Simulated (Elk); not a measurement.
Runs of Elk 11.2.3 (patched build) on CaO. Symmetry: Fm-3m, No. 225, cubic system. The conventional cell has a = 4.807 Å, b = 4.807 Å, c = 4.807 Å, α = 90.00°, β = 90.00°, γ = 90.00°. Ca (site symmetry m-3m) has 6 O at 2.40 Å as nearest neighbours. O (site symmetry m-3m) has 6 Ca at 2.40 Å as nearest neighbours. The cell is a database's computed one.

| level | potentials or basis | tasks | gmaxvr | lmaxapw | nxlo | lorbcnd | rgkmax | gap on the mesh (eV) |
| --- | --- | --- | --- | --- | --- | --- | --- | --- |
| BLYP | APW+lo converged | [0, 21] | 20 | 10 | 2 | yes | 10 | (a) |
| PBE | APW+lo converged | [0, 21] | 20 | 10 | 2 | yes | 10 | 3.65 |
| r2SCAN | APW+lo | [0, 21, 33, 43, 53] | 14 | 9 | - | - | 8 | 3.83 |
| TB-mBJ | APW+lo | [0, 21] | 14 | 9 | - | - | 8 | 5.21 |
| RPBE | APW+lo converged | [0, 21] | 20 | 10 | 2 | yes | 10 | 3.77 |
| AM05 | APW+lo converged | [0, 21] | 20 | 10 | 2 | yes | 10 | (b) |
| PBEsol | APW+lo converged | [0, 21] | 20 | 10 | 2 | yes | 10 | 3.55 |
| LDA | APW+lo converged | [0, 21] | 20 | 10 | 2 | yes | 10 | 3.48 |

Alike in all rows: task band structure; no spin polarisation; cell as given; k mesh 8 × 8 × 8; smearing fermi-dirac 0.05 eV.

Problem. Fill in the values left out.

Solution. (a) 3.75; (b) 3.60.

Caveats: this program builds an approximate local potential for meta-GGAs, so gaps lie well below those of generalised Kohn-Sham codes, and volumes and moduli can be off by 1 to 2 % and 10 % (some runs); this is a model potential without an energy functional, so only levels have meaning (some runs).

Time and hardware: 8 timed runs behind this (inputs of 2 atoms) took 38 to 60 s of wall time each (median 40 s), on 2 threads of Arm Neoverse V1. Among them: PBEsol band structure, 38 s; AM05 band structure, 38 s; LDA band structure, 40 s; PBE band structure, 40 s; TB-mBJ band structure, 52 s; r2SCAN band structure, 60 s. Launch command: `OMP_NUM_THREADS=2 elk`. This isn't a like-for-like benchmark. The hosts were shared with other jobs, which can slow a run.
